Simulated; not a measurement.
B2Ru under changes of volume

One of the cells (8.972 Å³/atom); the others are scaled copies at fixed shape and fractional positions:

```
Ru B
1.0
     2.86500    0.00000    0.00000
     0.00000    4.64500    0.00000
     0.00000    0.00000    4.04500
Ru B
2 4
Direct
  0.50000 0.50000 0.15080
  0.00000 0.00000 0.84920
  0.50000 0.69100 0.63900
  0.50000 0.30900 0.63900
  0.00000 0.19100 0.36100
  0.00000 0.80900 0.36100
```

```yaml
Program: an electronic-structure code
Functional: r2SCAN
Potentials_or_basis: built-in PAW
Cutoff: "500 eV (not typed: the program's choice for these potentials)"
k_mesh: 9 × 6 × 7
Occupations: fermi-dirac, width 0.05 eV
Spin: no spin polarisation
```

```tsv
volume (Å³/atom)	energy over the lowest point (meV/atom)	pressure (GPa)	largest force (eV/Å)
8.433	31.54	20.9	0.520
8.613	12.73	12.8	0.502
8.792	2.50	5.6	0.484
8.972	0.00	-1.0	0.480
9.151	4.47	-6.9	0.625
9.331	?	?	?
9.510	31.65	-17.0	0.885
```

**Question.** What does the run at 9.331 Å³/atom give?

**Answer.** Energy over the lowest point 15.22 meV/atom; pressure -12.2 GPa; largest force 0.760 eV/Å.

Worked out: A Birch-Murnaghan fit of order 3 (a polynomial in V^(-2/3)) to the other rows has its minimum at 8.94 Å³/atom with B0 = V·E''(V) = 315 GPa and B' = 4.1 at fixed shape and positions, which overstates the stiffness. It gives 15.25 meV/atom at 9.331 Å³/atom, against the run's 15.22, and -dE/dV = -12.2 GPa, against -12.2.

Energies are extrapolated to zero smearing.

Caveats: the PAW data sets come from PBE, with cores solved anew for the run's functional, which leaves a small shift of forces and pressure.

Run times: 7 timed runs behind this (r2SCAN single point; inputs of 6 atoms) needed 8.7 to 12 s of wall time each (median 9.1 s), on one thread of Intel Xeon at 2.3 GHz. Launch command: `dft run input.yaml --threads 1 --pin off --max-ram 3584MiB --backend cpu --events-out ev --progress --plain --runs-dir out`. The hosts were shared, and the program was a development build.
